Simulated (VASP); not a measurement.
Input of a VASP 6.6.1 run:

Contents of INCAR:

```
PREC = Accurate ; ENCUT = 450
EDIFF = 1E-5 ; ISMEAR = 0
SIGMA = 0.03 ; LREAL = Auto
LASPH = T ; NELM = 120
ALGO = Normal ; ISIF = 2
LWAVE = F ; LCHARG = F
ISPIN = 2 ; MAGMOM = 0 0 0 0 0 0 0 0 0 0 0 0.75 0.75 0.75 0 0 0 0 0 0.75 0 0 0
LORBIT = 11 ; NUPDOWN = 3
GGA = PS ; NBANDS = 67
NELECT = 93.0 ; ISYM = 0
KPAR = 4
```

File KPOINTS:

```
regular mesh
0
Gamma
  2 3 3
```

File POSCAR:

```
Si11C12                                 
1.0
    0.0000000000      6.5370000000      6.5370000000
    4.3580000000      0.0000000000      4.3580000000
    4.3580000000      4.3580000000      0.0000000000
  Si              C             
    11    12
Direct
     0.9988861407971126    0.9980134292454452    0.5031942178552392
     0.9987007761509887    0.5011499405191933    0.0006723321013525
     0.9984894188628699    0.5005821162165772    0.5036183834144750
     0.3331607711701792    0.0002352811500779    0.0019724351656053
     0.3348603536342692    0.9998433157007723    0.4988133099672482
     0.3347369139848931    0.4971375650519236    0.0018276147367643
     0.3335364470055218    0.4989560160376689    0.5010266354445807
     0.6739998156951537    0.9977021863981149    0.9995263657844443
     0.6690781415759535    0.0000508133168391    0.4971109267986283
     0.6689361145507107    0.4949874329188338    0.0024174971472066
     0.6686744479864652    0.4980975160917067    0.5004351508128150
     0.0906815811621500    0.1368552257181153    0.1388798930634270
     0.0912784011905461    0.1347509558228836    0.5932796532967965
     0.0911620440745027    0.5905009742489743    0.1378893706390449
     0.0834396173351469    0.6240991705677814    0.6268766725851310
     0.4257948377936362    0.1190725941115141    0.1208824230191342
     0.4161851185974376    0.1240141787440250    0.6280608569399632
     0.4160712052559084    0.6265167926381754    0.1259972266827347
     0.4183106078287826    0.6233781621163078    0.6253009896696572
     0.7338056358596313    0.1331542110160134    0.1352598779978282
     0.7511238684434798    0.1235291273262604    0.6254001787618085
     0.7509087007429185    0.6235581319385802    0.1258203327661502
     0.7492410403017481    0.6250308631042079    0.6274856553499744
```

Potentials or basis: VASP PAW PBE potentials, release 64 (Si, C).

Launch:

```bash
$ cat potpaw_PBE.64/Si/POTCAR potpaw_PBE.64/C/POTCAR > POTCAR
$ mpirun -np 4 vasp_std > vasp.out
```

Question: Predict the largest force.

Answer: 0.502 eV/Å.

Forces in eV/Å, atoms in the order of the input:
```
Si  -0.222  0.146  0.426
Si  -0.229  0.421  0.140
Si  -0.344  0.173  0.173
Si   0.120 -0.140 -0.137
Si   0.151 -0.096 -0.199
Si   0.153 -0.188 -0.105
Si   0.120 -0.069 -0.063
Si  -0.283 -0.108 -0.123
Si   0.197  0.244 -0.194
Si   0.206 -0.193  0.255
Si   0.049 -0.055 -0.039
C   -0.309 -0.157 -0.171
C    0.121  0.221 -0.114
C    0.112 -0.124  0.246
C    0.057 -0.079 -0.056
C    0.234 -0.050 -0.038
C   -0.127  0.021  0.162
C   -0.145  0.166 -0.006
C   -0.042  0.045  0.030
C    0.039 -0.058 -0.059
C    0.064 -0.039 -0.076
C    0.050 -0.066 -0.039
C    0.030 -0.015 -0.010
```

Caveat: the k mesh is coarse (spacing up to 0.42 Å⁻¹), so the values aren't converged; the PAW data sets were made with another functional, which shifts forces and pressure a little; the total moment is fixed, so each spin has its own Fermi level.

Timing: the PBEsol single point behind this (23 atoms in its input) took 6 min of wall time on 4 MPI ranks of AMD EPYC 7R43 (Zen 3). The host was shared with other jobs, which can slow a run.
